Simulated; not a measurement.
# Si (P-1): reference runs

Aim: a first look at Si with PBE, on the cell as given.

Everything below comes from runs of the program. Logs are shortened: lines on timing, memory, paths and dates and some standing lists are left out, and cuts for length are marked.

## (1) The cell of the first run

The typed cell holds 2 atoms: a = 2.466 Å, b = 2.621 Å, c = 4.539 Å, α = 90.00°, β = 90.00°, γ = 90.00°.

This isn't the form of Si at room conditions, which is diamond.

## (2) Single point, PBE (all atoms moved at random, sigma 0.4 Å a component)

Contents of input.yaml:

```yaml
crystal:
  lattice:
    - [0.0, 0.0, 2.46635439]
    - [2.62054281, 0.0, 0.0]
    - [0.0, 4.5389133, 0.0]
  atoms:
    - { symbol: Si, position: [0.86500437, 0.02040685, 0.90928059] }
    - { symbol: Si, position: [0.13499563, 0.47959315, 0.59071941] }
kpoints:
  mp_grid: { grid: [11, 10, 6] }
scf:
  occupations: { method: fermi_dirac, width: 0.05 }
hamiltonian:
  xc: pbe
  pseudopotentials: { kind: all_electron, lapw: { basis_error: 0.001 } }
output:
  forces: true
  stress: true
  eigenvalues: true
  populations: true
```

Potentials or basis: all-electron LAPW, scalar-relativistic.

Launch:

```console
$ dft run input.yaml --threads 2 --pin off --max-ram 6144MiB --backend cpu --events-out ev --progress --plain --runs-dir out
```

What it wrote:

```text
Warning: RAYON_NUM_THREADS=2 ignored (pool sized by the plan → 2); use --threads N
Si: projections on atomic orbitals take those of the free atom 1s2 2s2 2p6 3s2 3p2, of charge +0.00 (hamiltonian.pseudopotentials.projection_atoms)
LAPW: plane waves up to 9.616 Å⁻¹, error target 1.0e-3 eV per atom; small_component_spin mean_spin; Si in spheres of 0.998 Å, 12 of its electrons in bands, Dirac shells [] (how accurate: hamiltonian.pseudopotentials.lapw.basis_error, Limitations)
Engine: dft, aarch64-unknown-linux-gnu
Pseudopotentials: kind: all_electron
Pseudopotential: Si, LAPW, valence charge 12, lapw/all_electron/scalar/gaussian/Si, Koelling and Harmon's equation, gaussian nucleus
Functional definition: PBE
  parameter kappa = 0.804
  parameter beta = 0.06672455060314922
  exchange = pbe_x(kappa = kappa, mu = beta*pi^2/3)
  correlation = pbe_c(beta = beta)
Crystal: 2 atoms, lattice volume = 29.336 Å³
Basis set: ecut = 352.27152424721777 eV, 431 PW (Γ), exchange–correlation at level 2
Bands: 16, of which v1, the nominal top of the filled ones, is band 12 counted from 1 (11 counted from 0)
Symmetry: 2 space group operations
Space group: P-1 (ITA 2), of the structure as read, at distance tolerance 3.1e-5 Å
k-points: 332 of 660
Non-local potential: Si, projectors of the file, none
Initial density: superposition of atomic densities (chi_scale 0.1, normalization cell)
Initial wavefunctions: plane waves of lowest kinetic energy (no species holds an atomic orbital)
Functional: x = pbe(κ = 0.804, μ = 0.2195149727645171), c = pbe(β = 0.06672455060314922)
iter 1 solved again at ethr=9.38e-3 eV; its pass at ethr=1.00e-1 eV (dr2=2.25e0 eV) is discarded
SCF iter   1: F=—  HF=-15782.198981 eV  |F-HF|=—  |Δ(HF+E_count)|=         —  Δρ=5.67e-2  dr2=2.25e0  ethr=9.38e-3  ⟨swp⟩=2.0  Hψ=35904  notcnv=0
preconditioner: auto → none  [metal: Δε(μ)=0.016 eV  Ē_g=11.127 eV  σ=0.050 eV  W_gap=0.08  n_scr=6 (ndim 8)  ℏωp=19.4 eV  f_vac=0.000  D(μ)=0.51/eV (n_scr^D=2)  sad-step TF]
SCF iter   2: F=—  HF=-15781.801716 eV  |F-HF|=—  |Δ(HF+E_count)|=   3.97e-1  Δρ=3.49e-2  dr2=9.62e-1  ethr=9.38e-3  ⟨swp⟩=2.0  Hψ=14610  notcnv=0
SCF iter   3: F=—  HF=-15781.578267 eV  |F-HF|=—  |Δ(HF+E_count)|=   2.23e-1  Δρ=1.16e-2  dr2=1.29e-1  ethr=4.01e-3  ⟨swp⟩=3.0  Hψ=16694  notcnv=0
iter 4 solved again at ethr=9.86e-6 eV; its pass at ethr=5.37e-4 eV (dr2=2.37e-3 eV) is discarded
SCF iter   4: F=—  HF=-15781.541134 eV  |F-HF|=—  |Δ(HF+E_count)|=         —  Δρ=1.93e-3  dr2=2.36e-3  ethr=9.86e-6  ⟨swp⟩=2.1  Hψ=26189  notcnv=0
the basis was enlarged: its passes take 333.8 KiB over the memory plan, 2 of 2 planned eigensolver slots
SCF iter   5: F=—  HF=-15781.540555 eV  |F-HF|=—  |Δ(HF+E_count)|=   5.79e-4  Δρ=2.55e-4  dr2=1.79e-5  ethr=9.84e-6  ⟨swp⟩=2.8  Hψ=13767  notcnv=0
SCF iter   6: F=—  HF=-15781.540553 eV  |F-HF|=—  |Δ(HF+E_count)|=   1.56e-6  Δρ=5.52e-5  dr2=1.78e-6  ethr=7.47e-8  ⟨swp⟩=2.9  Hψ=13970  notcnv=0
SCF iter   7: F=-15781.540553 eV  HF=-15781.540553 eV  |F-HF|=2.25e-8  |Δ(HF+E_count)|=   3.27e-7  Δρ=8.08e-6  dr2=3.92e-8  ethr=7.44e-9  ⟨swp⟩=2.6  Hψ=13612  notcnv=0
SCF 1 converged in 7 iterations: F = -15781.540553 eV  dr2 = 3.92e-8
SCF converged after 7 iterations
Free energy (F): -15781.540553 eV
Harris-Foulkes:  -15781.540553 eV  (|F-HF|=2.25e-8)
Internal energy: -15781.534165 eV  (E = F + TS)
E sigma→0 (E₀):  -15781.537359 eV
Entropy (-TS):   -0.006388 eV (-3.194 meV/atom)
Fermi energy:    11.755321 eV
--- Per-component energies (eV) ---
  E_band       = -1389.195160
  E_kinetic    = 15848.656759
  E_xc         = -1140.826405
  E_electrostatic = -30489.364519  (all electrons and nuclei)
  E_smearing   = -0.006388  (= −TS)
  E_closure    = 0.000000  (closes the sum)
  E_atoms      = -15773.713766  (free atoms, spherical and without spin; not in F)
  Σ components = -15781.540553   (vs F -15781.540553, Δ=0.00e0)
  Basis errors (estimates in eV, not in F): energy 4.7e-4 per atom: plane waves 4.4e-4 (2.6e-4 summed), levels above the bands 7.2e-50, relativity 3.0e-8, radial functions 3.4e-5, core shells 6.5e-12; eigenvalues (radial functions only) 4.7e-7; not estimated: angular momenta, meshes, grids; target (lapw.basis_error) 1.0e-3; muffin-tin radii Si 0.998 Å
--- Forces (eV/Å), atoms counted from 1 ---
  atom   1  Si    -1.53284131     7.65721889    -2.14882540
  atom   2  Si     1.53284131    -7.65721889     2.14882540
  max |Σ_I F_I| component: 0.00e0 eV/Å
--- Stress (GPa, compression-positive) ---
       47.215863     -12.329013       4.519292
      -12.329013      54.530257     -18.851071
        4.519292     -18.851071      26.962876
  P = ⅓ Tr σ = 42.9030 GPa (429.030 kbar)
--- Band table (eV; the first three rows and the last of 332) ---
  k-point 0: bands = ["-122.5892", "-122.5631", "-78.6544", "-78.6315", "-78.6119", "-78.5962", "-78.5881", "-78.5423", "-4.1065", "4.3071", "6.6327", "14.3856", "15.9274", "17.5710", "19.1627", "22.6253"]
  k-point 1: bands = ["-122.5892", "-122.5631", "-78.6543", "-78.6315", "-78.6119", "-78.5962", "-78.5882", "-78.5423", "-4.0439", "3.4090", "7.9540", "14.4174", "15.9617", "17.5162", "18.9472", "21.6207"]
  k-point 2: bands = ["-122.5892", "-122.5631", "-78.6543", "-78.6315", "-78.6120", "-78.5962", "-78.5881", "-78.5424", "-3.9087", "2.3781", "10.2196", "14.4848", "15.9629", "16.7307", "18.1704", "20.2917"]
  k-point 331: bands = ["-122.5861", "-122.5622", "-78.6524", "-78.6307", "-78.6259", "-78.6038", "-78.5943", "-78.5472", "0.6671", "3.3428", "8.2460", "10.1621", "12.7668", "15.4627", "16.0018", "19.3664"]
--- Löwdin populations: 2 sites ---
  site symbol       q [e]
     0     Si     13.8840
     1     Si     13.8840
  spilling = 0.008286 (of n_electrons = 28.000000)
```

Run time: 23 s. Hardware: 2 threads of Arm Neoverse V1, shared host; peak memory 0.6 GiB.

What came out:

```yaml
Free_energy: -15781.5406 eV
Pressure: 42.9 GPa
Largest_force: 8.099 eV/Å
Band_gap_on_the_k_mesh: none (metal or under the smearing width)
```

Forces on the atoms (eV/Å):
```
Si  -1.533  7.657 -2.149
Si   1.533 -7.657  2.149
```

Stress tensor (GPa, compression positive):
```
 47.22 -12.33   4.52
-12.33  54.53 -18.85
  4.52 -18.85  26.96
```

Levels at points of the mesh, in eV from the Fermi level:
| k point | band 10 | band 11 | band 12 | band 13 | band 14 | band 15 |
| --- | --- | --- | --- | --- | --- | --- |
| (0.00, 0.00, 0.00) | -7.45 | -5.12 | 2.63 | 4.17 | 5.82 | 7.41 |
| (0.00, 0.00, -0.50) | -9.77 | 0.09 | 2.78 | 3.22 | 4.45 | 6.26 |
| (0.00, -0.50, 0.00) | -10.51 | -2.85 | -2.72 | 0.23 | 0.71 | 10.36 |
| (0.00, -0.50, -0.50) | -10.26 | -4.86 | -4.55 | 4.94 | 5.58 | 7.87 |

Caveat: the pressure on the cell as given is tens of GPa; forces of over 1 eV/Å show positions far from the minimum, so gaps and moduli don't describe the material at rest.
